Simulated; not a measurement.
# RbBr: how the settings move a single-point run

How sensitive is a single-point run of RbBr to its settings? A reference run comes first, then one run with altered input.

Program: an electronic-structure code. Level of theory: reference: DFT, r2SCAN, all-electron LAPW, scalar-relativistic. These are calculated values, not measurements.

### 1 The system as given

It takes space group Fm-3m (No. 225, cubic). The conventional cell has a = 6.945 Å, b = 6.945 Å, c = 6.945 Å, α = 90.00°, β = 90.00°, γ = 90.00°. Rb (site symmetry m-3m) has 6 Br at 3.47 Å as nearest neighbours. Around Br (site symmetry m-3m) lie 6 Rb at 3.47 Å.

Coordinates:

```
CELL_PARAMETERS angstrom
0.00000 3.47260 3.47260
3.47260 0.00000 3.47260
3.47260 3.47260 0.00000
ATOMIC_POSITIONS crystal
Rb 0.00000 0.00000 0.00000
Br 0.50000 0.50000 0.50000
```

### 2 Reference

input.yaml

```yaml
crystal:
  lattice:
    - [0.0, 3.4726038566, 3.4726038566]
    - [3.4726038566, 0.0, 3.4726038566]
    - [3.4726038566, 3.4726038566, 0.0]
  atoms:
    - { symbol: Rb, position: [0.0, 0.0, 0.0] }
    - { symbol: Br, position: [0.5, 0.5, 0.5] }
kpoints:
  mp_grid: { grid: [7, 7, 7] }
scf:
  occupations: { method: fermi_dirac, width: 0.03 }
hamiltonian:
  xc: r2scan
  pseudopotentials: { kind: all_electron, lapw: { basis_error: 0.001 } }
output:
  forces: true
  stress: true
  eigenvalues: true
```

On the command line:

```sh
dft run input.yaml --threads 1 --pin off --max-ram 2048MiB --backend cpu --events-out ev --progress --plain --runs-dir out
```

### 3 Changing settings: preconditioner local_kerker, dispersion d3bjatm

Edit input.yaml of step 2 so:

```diff
@@ -12,2 +12,3 @@
   occupations: { method: fermi_dirac, width: 0.03 }
+  mixing: { preconditioner: local_kerker }
 hamiltonian:
@@ -15,2 +16,3 @@
   pseudopotentials: { kind: all_electron, lapw: { basis_error: 0.001 } }
+  dispersion: d3bjatm
 output:
```

What does the calculation give? Wanted: for each run, ending; energy change; pressure; gap; force.

As calculated:

| run | ending | energy change | pressure (GPa) | gap (eV) | force (eV/Å) | cycles | time |
| --- | --- | --- | --- | --- | --- | --- | --- |
| reference | converged | 0 | -0.1 | 4.87 | 0.00 | 7 | 6.4 s |
| 1: preconditioner local_kerker, dispersion d3bjatm | converged | -83.0 meV/atom (offset of the dispersion model) | -0.4 | 4.87 | 0.00 | 9 | 7 s |

Residual by cycle in the longest SCF loop of each run; runs are numbered as in the table. The quantity is the density residual dr2, in eV.

```
cycle  reference    run 1
    1      0.479    0.479
    2     0.0294    0.167
    3    0.00717   0.0653
    4     1.3e-4  0.00993
    5     1.4e-6  0.00136
    6     2.9e-8   1.1e-4
    7     3.3e-9   3.9e-6
    8          -   9.4e-7
    9          -   4.6e-8
```

What this shows: The energy moves by -83.0 meV/atom, nearly all of it the dispersion term itself (-83.0 meV/atom); that offset belongs to the model and is no gain or loss of stability; the pressure goes from -0.1 to -0.4 GPa.

These are semilocal Kohn-Sham gaps, which aren't the measured quantity. Such gaps usually fall short of the measured ones.

Run times: of two timed runs behind this (inputs of 2 atoms), the shorter took 6.4 s of wall time and the longer 7 s, on one thread of Arm Neoverse V1. The hosts were shared, and the program was a development build.
